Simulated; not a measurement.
**A run on Al₂Cu that went wrong**

The input below was meant for crystalline Al₂Cu, with PBEsol, plane waves and PAW.

```yaml
crystal:
  lattice:
    - [4.105182, 0.0, 0.0]
    - [0.0, 4.105182, 0.0]
    - [0.0, 0.0, 2.891313]
  atoms:
    - { symbol: Al, position: [0.5, 0.0, 0.5] }
    - { symbol: Al, position: [0.0, 0.5, 0.5] }
    - { symbol: Cu, position: [0.0, 0.0, 0.0] }
basis:
  ecutwfc: 420
kpoints:
  mp_grid: { grid: [10, 10, 14] }
hamiltonian:
  xc: PW91x
scf:
  occupations: { method: gaussian, width: 0.1 }
output:
  forces: true
  stress: true
  eigenvalues: true
```

Command:

```bash
dft run input.yaml --threads 1 --pin off --max-ram 2560MiB --backend cpu --events-out ev --progress --plain --runs-dir out
```

The program printed:

```text
Error: YAML parse error: error: line 15 column 7: hamiltonian.xc: unknown variant `PW91x`, expected one of `lda`, `lda-pw`, `pw92`, `pbe`, `pbesol`, `rpbe`, `revpbe`, `blyp`, `pbe0`, `revpbe0`, `b3lyp`, `b3lyp5`, `hse06`, `wpbeh`, `hiss`, `lc_wpbe`, `cam_b3lyp`, `hf`, `r2scan`, `r2scanh`, `r2scan0`, `r2scan50`
  --> <input>:15:7
   |
13 |   mp_grid: { grid: [10, 10, 14] }
14 | hamiltonian:
15 |   xc: PW91x
   |       ^ hamiltonian.xc: unknown variant `PW91x`, expected one of `lda`, `lda-pw`, `pw92`, `pbe`, `pbesol`, `rpbe`, `revpbe`, `blyp`, `pbe0`, `revpbe0`, `b3lyp`, `b3lyp5`, `hse06`, `wpbeh`, `hiss`, `lc_wpbe`, `cam_b3lyp`, `hf`, `r2scan`, `r2scanh`, `r2scan0`, `r2scan50`
16 | scf:
17 |   occupations: { method: gaussian, width: 0.1 }
   |
```

Problem. What is the cause?
A. A functional's name that the program doesn't know
B. An SCF threshold too tight for the iterations allowed
C. Too few SCF iterations allowed
D. A smearing that washes the moments out
E. Lattice vectors converted from bohr twice

Solution. A. The name isn't in the program's list. The cure is a listed name.

Mended input, as a difference:

```diff
 hamiltonian:
-  xc: PW91x
+  xc: pbesol
```

Result of the mended run: a pressure of -2.40 GPa, no gap.

The mended run took 12 s on 1 thread of Intel(R) Xeon(R) Platinum 8259CL CPU @ 2.50GHz (Skylake/Cascade Lake), on a shared host, peak memory 0.47 GiB.